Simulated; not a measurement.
# BaHg under changes of volume

One of the cells (36.485 Å³/atom); the others are scaled copies at fixed shape and fractional positions:

```xyz
2
Lattice="4.1788 0.0000 0.0000 0.0000 4.1788 0.0000 0.0000 0.0000 4.1788" Properties=species:S:1:pos:R:3 pbc="T T T"
Hg    2.0894    2.0894    2.0894
Ba    0.0000    0.0000    0.0000
```

The cell comes from a database or a generator and needn't be the stable form of this composition.

```yaml
Program: an electronic-structure code
Functional: PBE
Potentials_or_basis: all-electron LAPW, scalar-relativistic
Cutoff: 139 eV (chosen from the basis error)
Basis_error_allowed: 0.0005 eV/atom
k_mesh: 7 × 7 × 7
Occupations: fermi-dirac, width 0.05 eV
Spin: no spin polarisation
```

```csv
volume (Å³/atom),energy over the lowest point (meV/atom),pressure (GPa)
34.296,19.35,2.3
35.025,10.40,1.6
35.755,4.38,1.0
36.485,1.01,0.5
37.215,0.00,0.0
37.944,?,?
38.674,4.08,-0.8
```

Question: What does the run at 37.944 Å³/atom give?

Answer: Energy over the lowest point 1.10 meV/atom; pressure -0.4 GPa.

Worked out: A Birch-Murnaghan fit of order 3 (a polynomial in V^(-2/3)) to the other rows has its minimum at 37.19 Å³/atom with B0 = V·E''(V) = 24 GPa and B' = 4.7. It gives 1.09 meV/atom at 37.944 Å³/atom, against the run's 1.10, and -dE/dV = -0.5 GPa, against -0.4.

Energies are extrapolated to zero smearing.

Timing: 7 timed runs behind this (PBE single point; inputs of 2 atoms) needed 6.9 to 7.5 s of wall time each (median 7 s), on one thread of Arm Neoverse V2. Launch command: `dft run input.yaml --threads 1 --pin off --max-ram 3072MiB --backend cpu --events-out ev --progress --plain --runs-dir out`. The hosts were shared with other jobs. The program was a development build.
